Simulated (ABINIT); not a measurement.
A run of ABINIT 10.8.3 (patched build) is set up as follows.

run.abi

```
# Datasets: ground state, then fixed potential
ndtset 2

# Pseudopotentials
pp_dirpath "./"
pseudos "Pt.hgh, S.hgh"

# Structure
acell 3.49446173 3.49446173 6.11629389 Angstrom
rprim
     1.0000000000     0.0000000000     0.0000000000
     0.0000000000     1.0000000000     0.0000000000
     0.0000000000     0.0000000000     1.0000000000
ntypat 2
znucl 78 16
natom 4
typat 1 1 2 2
xcart
     0.0000000000     3.3017878113     0.0000000000
     3.3017878113     0.0000000000     5.7790601749
     0.0000000000     0.0000000000     2.8895300875
     0.0000000000     0.0000000000     8.6685902624

# Plane-wave basis
ecut 34.0

# Exchange and correlation
ixc -208012
usekden 1

# Bands and occupations
occopt 3
tsmear 0.05 eV

# SCF cycle
nstep 100
diemix 0.3
optforces 0
optstress 0

# Output
iomode 3
prtwf 0
prteig 0
prtebands 0
prtden1 1
prtkden1 1

# Dataset 1
kptopt1 1
ngkpt1 5 5 3
nshiftk1 1
shiftk1 0.0 0.0 0.0
nband1 20
tolvrs1 1.0e-9

# Dataset 2: bands along G-X-M-G-Z-R-A-Z
iscf2 -2
getden2 1
getkden2 1
nband2 26
nbdbuf2 4
tolwfr2 1.0e-11
kptopt2 -7
ndivsm2 5
prteig2 1
kptbounds2
     0.0000000000     0.0000000000     0.0000000000
     0.0000000000     0.5000000000     0.0000000000
     0.5000000000     0.5000000000     0.0000000000
     0.0000000000     0.0000000000     0.0000000000
     0.0000000000     0.0000000000     0.5000000000
     0.0000000000     0.5000000000     0.5000000000
     0.5000000000     0.5000000000     0.5000000000
     0.0000000000     0.0000000000     0.5000000000
```

Potentials or basis: HGH LDA.

Run with:

```sh
$ abinit run.abi > log 2>&1
```

What does it give for the band gap along the path?

0.04 eV, direct.

Predict the band gap on the k mesh.

1.31 eV, indirect (least direct gap 1.79 eV).

Levels at the corners of the path, in eV from the valence-band top:
```csv
point,band 12,band 13,band 14,band 15,band 16,band 17,band 18,band 19,band 20,band 21
Γ,-2.82,-2.49,-2.36,-2.36,-2.10,3.37,4.17,4.17,4.35,5.65
X,-2.86,-2.59,-1.67,-1.29,-0.25,0.14,3.37,3.85,3.94,6.57
M,-3.06,-3.06,-2.32,0.00,0.00,0.04,2.85,4.39,5.19,5.21
Γ,-2.82,-2.49,-2.36,-2.36,-2.10,3.37,4.17,4.17,4.35,5.65
Z,-3.18,-2.30,-2.30,-1.16,-1.16,1.90,1.90,5.18,5.18,5.49
R,-3.00,-2.91,-2.52,-2.26,-0.20,2.32,3.43,4.24,5.02,5.09
A,-3.19,-1.97,-1.97,-0.08,-0.08,2.18,2.18,3.16,3.16,4.73
Z,-3.18,-2.30,-2.30,-1.16,-1.16,1.90,1.90,5.18,5.18,5.49
```

Caveat: the constant c of TB-mBJ comes from the pseudo density here, which moves gaps by up to 0.3 eV between sets of potentials; spin-orbit coupling is left out, which moves the levels of the heavy elements; the mesh misses the band edges, which the band path finds closer together; HGH potentials are hard and often keep d shells in the core, so these values are rough.

Run time: the TB-mBJ band structure behind this (4 atoms in its input) needed 9 min on one thread of Arm Neoverse V2. The host was shared, so the time is rough.
